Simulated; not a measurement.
GaN: from supercell energies to defect levels (Ca on the Ga site)

The calculation used DFT LDA, scalar-relativistic, plane waves, PAW. Run with 420 eV cutoff, 2×2×2 k-mesh, shifted by half a step, Gaussian smearing of 0.01 eV, collinear spin in charge 0 alone.

Host crystal, relaxed:

```xyz
4
Lattice="3.1518 0.0000 0.0000 -1.5759 2.7295 0.0000 0.0000 0.0000 5.1385" Properties=species:S:1:pos:R:3 pbc="T T T"
Ga    1.5759    0.9098    2.5656
Ga    0.0000    1.8197    5.1349
N     1.5759    0.9098    4.4998
N     0.0000    1.8197    1.9305
```

The Ca on the Ga site was set at (0.667, 0.333, 0.499) of the host cell, in a supercell of 36 sites (398 Å³), relaxed at fixed cell in each charge q, from a start with the atoms near it displaced at random. The host's Kohn–Sham gap is 2.13 eV and its static dielectric constant 10.0 (mean). For each charge: the supercell's free energy over the neutral one with q electrons exchanged at the valence band top, F(q) − F(0) + qE_v; the image-charge term; and the term that aligns the potential far from the defect with the host's.

```
 q F(q) − F(0) + qE_v (eV) image charge (eV) alignment (eV)
 0                    0.000              0.000           0.000
-1                    0.127              0.279          -0.129
```

Question: Add the terms and find the levels between neighbouring charges, ε(q/q′) = [A(q′) − A(q)]/(q − q′), with and without the two corrections.

Answer: A(q): 0.000 eV for 0, 0.277 eV for -1.
| level | corrected (eV over E_v) | uncorrected (eV) |
| --- | --- | --- |
| (0/-1) | 0.28 | 0.13 |

As a check, a point charge in a simple cubic cell of this volume has q²αe²/(2εL) = 0.277 q² eV (e² = 14.40 eV Å, α = 2.837, L = 7.35 Å); the shape of the real cell and the anisotropy of ε can change it somewhat. The term grows as q², so it pushes donor levels down and acceptor levels up.

Question: Which of these charges is lowest with the Fermi level at the valence band top, at mid-gap and at the conduction band bottom?

Answer: The line A(q) + qE_F that lies lowest gives the charge: 0 at E_F = 0.00 eV, -1 at E_F = 1.06 eV, -1 at E_F = 2.13 eV. Charges beyond those computed could lie lower near the band edges.

Cost: 3 runs of about 24 core-minutes in all, on Intel Xeon Processor @ 2.70GHz (shared hosts).